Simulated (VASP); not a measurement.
Runs of VASP 6.6.1 on W7S16 (a cell with a defect). The cell holds a defect, 23 atoms: a = 6.306 Å, b = 6.306 Å, c = 12.323 Å, α = 90.00°, β = 90.00°, γ = 120.00°. 

```tsv
task	level	potentials or basis	fixed moment (μB)	cell	k mesh	grid for exact exchange (PRECFOCK)	screening parameter	mesh quality	moment (μB)	largest force (eV/Å)
single point	HSE06	VASP PAW PBE potentials, release 64 (W_sv, S)	3	as given	2 × 2 × 2	Fast	0.2 1/A	coarse	3.00	0.47
relaxation of the atoms	PBEsol	VASP PAW PBE potentials, release 64 (W_sv, S)	3	atoms relaxed from: atoms moved at random, drawn with an rms of 0.05 Å	3 × 3 × 2	-	-	coarse	3.00	0.02
single point	PBEsol	VASP PAW PBE potentials, release 64 (W_sv, S)	-	as given	3 × 3 × 2	-	-	coarse	0.71	(b)
single point	PBEsol	VASP PAW PBE potentials, release 64 (W_sv, S)	3	as given	4 × 4 × 2	-	-	not flagged	3.00	(a)
single point	PBEsol	VASP PAW PBE potentials, release 64 (W_sv, S)	1	as given	3 × 3 × 2	-	-	coarse	1.00	0.34
single point	LDA	VASP PAW LDA potentials, release 64 (W_sv, S)	3	as given	3 × 3 × 2	-	-	coarse	3.00	0.19
```

Alike in all rows: spin collinear, ferromagnetic start; cutoff (eV) 350; smearing gaussian 0.03 eV.

Question: Fill in the values left out.

Answer: (a) 0.14; (b) 0.35.

Caveats: some runs use coarse meshes; the PAW data sets were made with another functional, which shifts forces and pressure a little (some runs); the total moment is fixed, so each spin has its own Fermi level (some runs).

Wall-clock times with 23 atoms in the input: LDA single point, 3.3 min; PBEsol single point (3 runs), 3.2 to 4.8 min each; HSE06 single point, 17 min; PBEsol relaxation, 27 min. They ran on 4 MPI ranks of Intel Xeon 6975P-C (Granite Rapids). Launch command: `mpirun -np 4 vasp_std > vasp.out`. Each time covers all that its run computed. The hosts were shared with other jobs.
